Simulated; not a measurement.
Trial inputs on HfB2

All trials start from this input:

```yaml
crystal:
  lattice:
    - [3.1326790839, 0.0, 0.0]
    - [-1.5663395419, 2.7129796685, 0.0]
    - [0.0, 0.0, 3.47921399]
  atoms:
    - { symbol: Hf, position: [0.0, 0.0, 0.0] }
    - { symbol: B, position: [0.33333333, 0.66666667, 0.5] }
    - { symbol: B, position: [0.66666667, 0.33333333, 0.5] }
basis:
  ecutwfc: 420
kpoints:
  mp_grid: { grid: [6, 6, 4] }
hamiltonian:
  xc: pbe
scf:
  occupations: { method: gaussian, width: 0.1 }
output:
  forces: true
  stress: true
  eigenvalues: true
```

Command:

```bash
dft run input.yaml --threads 1 --pin off --max-ram 1331MiB --backend cpu --events-out ev --progress --plain --runs-dir out
```

The run converges in 6 SCF iterations on 21 irreducible k-points: pressure 2.87 GPa, no gap.

Settings here are deliberately varied, not converged. Each trial's input is given as a difference from the reference's; energies are extrapolated to zero smearing where there is one, and pressure is positive in compression. Charged cells sit in a uniform background, and their pressures hang on that convention.

Problem. Trial 1:

```diff
 kpoints:
-  mp_grid: { grid: [6, 6, 4] }
+  mp_grid: { kspacing: 1.2 }
 scf:
-  occupations: { method: gaussian, width: 0.1 }
+  occupations: { method: fermi_dirac, width: "300 K" }
+  lower_state_search: standard
+  mixing: { algorithm: broyden, ndim: 12 }
+  max_iter: 70
```

What happens?

Solution. The run converges in 7 SCF iterations on 4 irreducible k-points: energy 164 meV per atom above the reference, pressure 2.87 GPa, no gap.

Problem. Trial 2:

```diff
 basis:
-  ecutwfc: 420
+  ecutwfc: 300
+  precision: f64
 hamiltonian:
+  pseudopotentials: { kind: nc }
 scf:
-  occupations: { method: gaussian, width: 0.1 }
+  occupations: { method: fixed }
+  n_extra_bands: 3
+  mixing: { algorithm: anderson, beta: 0.35 }
+  max_iter: 97
```

How does this run end?

Solution. The run converges in 24 SCF iterations on 21 irreducible k-points: pressure -135 GPa (unreliable at so low a cutoff), no gap. It warns that bands overlap at the filling; that the cutoff lies under the recommended one, 1143 eV for these potentials; that the bands looked metallic on the way.

Problem. Trial 3:

```diff
 basis:
-  ecutwfc: 420
+  ecutwfc: "18 Ha"
+  ecutrho_ratio: 2
 kpoints:
-  mp_grid: { grid: [6, 6, 4] }
+  mp_grid: { grid: [1, 1, 3] }
 scf:
-  occupations: { method: gaussian, width: 0.1 }
+  occupations: { method: tetrahedron_uncorrected }
+  mixing: { algorithm: broyden, beta: 0.78 }
+  initial_density: { chi_scale: 0, normalization: atom }
+  self_checks: high
+  max_iter: 96
```

What does the program give?

Solution. The run converges in 8 SCF iterations on 2 irreducible k-points: energy 3.79 eV per atom above the reference, pressure 52.14 GPa, no gap. It warns that the printed bands weren't solved further after the SCF; that the density cutoff lies under the recommended one.

Problem. Trial 4 (volume scaled):

```diff
 crystal:
   lattice:
-    - [3.1326790839, 0.0, 0.0]
-    - [-1.5663395419, 2.7129796685, 0.0]
-    - [0.0, 0.0, 3.47921399]
+    - [3.2435721813, 0.0, 0.0]
+    - [-1.6217860906, 2.809015908, 0.0]
+    - [0.0, 0.0, 3.6023740091]
 hamiltonian:
+  dispersion: d3bj
```

How does this run end?

Solution. The run converges in 6 SCF iterations on 21 irreducible k-points: pressure -24.27 GPa, no gap.

Problem. Trial 5 (atoms moved):

```diff
 crystal:
   atoms:
-    - { symbol: Hf, position: [0.0, 0.0, 0.0] }
-    - { symbol: B, position: [0.33333333, 0.66666667, 0.5] }
-    - { symbol: B, position: [0.66666667, 0.33333333, 0.5] }
+    - { symbol: Hf, position: [-0.010786956, -0.0081456397, -0.0164942679] }
+    - { symbol: B, position: [0.3362062633, 0.6616055723, 0.4980599807] }
+    - { symbol: B, position: [0.6716908827, 0.3326008077, 0.4858810432] }
+total_charge: 1
 basis:
+  ecutrho_ratio: 3
 kpoints:
-  mp_grid: { grid: [6, 6, 4] }
+  mp_grid: { grid: [1, 1, 1] }
 hamiltonian:
+  dispersion: d3bj
 scf:
-  occupations: { method: gaussian, width: 0.1 }
+  occupations: { method: methfessel_paxton, width: 1.8 }
+  max_iter: 91
```

What happens?

Solution. The run converges in 9 SCF iterations on 1 irreducible k-point: pressure 74.13 GPa (with the neutralising background of the charged cell), largest force 1.192 eV/Å, no gap. It warns that the density cutoff lies under the recommended one.

Problem. Trial 6:

```diff
 crystal:
   lattice:
-    - [3.1326790839, 0.0, 0.0]
-    - [-1.5663395419, 2.7129796685, 0.0]
-    - [0.0, 0.0, 3.47921399]
+    - [3.2114241961, -0.0151524347, 0.0194334445]
+    - [-1.6188344913, 2.7316023278, -0.0386057912]
+    - [0.0215831594, -0.0370482883, 3.4972439126]
+total_charge: -0.1
 basis:
-  ecutwfc: 420
+  ecutwfc: 0
+  ecutrho_ratio: 10
 scf:
+  n_extra_bands: 12
+  max_iter: 56
 output:
+  optics: { e_range: [0, 10], sigma: 0.2 }
+  efg: {}
```

What happens?

Solution. The program refuses the input:

```text
Error: invalid value for `basis.ecutwfc`: must be finite and > 0; got 0 eV
```

Wall times with 3 atoms in the input, where recorded: PBE single point (4 runs), 1.2 to 3 s each; PBE+D3(BJ) single point (2 runs), 1.6 to 2.4 s each. They ran on one thread (processor not recorded). The times give a sense of scale, and aren't a controlled comparison. The program was a development build.
